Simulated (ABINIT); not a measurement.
Crystal: SnS.

```
Sn S
1.0
     2.07400   -5.74000    0.00000
     2.07400    5.74000    0.00000
     0.00000    0.00000    4.17700
Sn S
2 2
Cartesian
  2.0740 4.3624 3.1327
  2.0740 -4.3624 1.0442
  2.0740 1.7335 3.1327
  2.0740 -1.7335 1.0442
```

Measurements of this composition are mostly on another form, of space group No. 62.

```yaml
Program: ABINIT 10.8.3 (patched build)
Task: single point
Functional: PBE
Potentials_or_basis: JTH PAW PBE v2.0
Cutoff: 599 eV
k_mesh: 7 × 7 × 7
Occupations: fermi-dirac, width 0.05 eV
Spin: no spin polarisation
```

On this cell: pressure -1.3 GPa; largest force 0.414 eV/Å; band gap on the k mesh 0.84 eV, indirect (least direct gap 0.98 eV).

The same run follows on a disturbed copy (atoms moved at random, drawn with an rms of 0.05 Å):

```
CELL_PARAMETERS angstrom
2.07400 -5.74000 0.00000
2.07400 5.74000 0.00000
0.00000 0.00000 4.17700
ATOMIC_POSITIONS crystal
Sn 0.12828 0.88525 0.74944
Sn 0.87407 0.11007 0.25507
S 0.35387 0.65966 0.74928
S 0.65232 0.35398 0.25148
```

**Question.** What changes?

**Answer.** The energy moves by +1.8 meV/atom; pressure -1.3 GPa; largest force 0.564 eV/Å; band gap on the k mesh 0.83 eV, indirect (least direct gap 0.97 eV).

Forces in eV/Å, atoms in the order of the input:
```
Sn   0.014 -0.273  0.006
Sn  -0.038  0.563  0.012
S    0.010 -0.124 -0.001
S    0.013 -0.166 -0.018
```

Stress tensor (GPa, compression positive):
```
-1.86 -0.03 -0.02
-0.03 -0.30 -0.06
-0.02 -0.06 -1.85
```

Caveats: spin-orbit coupling is left out, which moves the levels of the heavy elements; an odd mesh through Γ misses points on the zone boundary, where band edges often lie; the cell was measured hot, at 905 K.

Time and hardware: of two timed runs behind this (PBE single point; inputs of 4 atoms), the shorter took 3.8 min of wall time and the longer 11 min, on one thread of Arm Neoverse V1. Launch command: `abinit run.abi > log 2>&1`. The hosts were shared with other jobs.
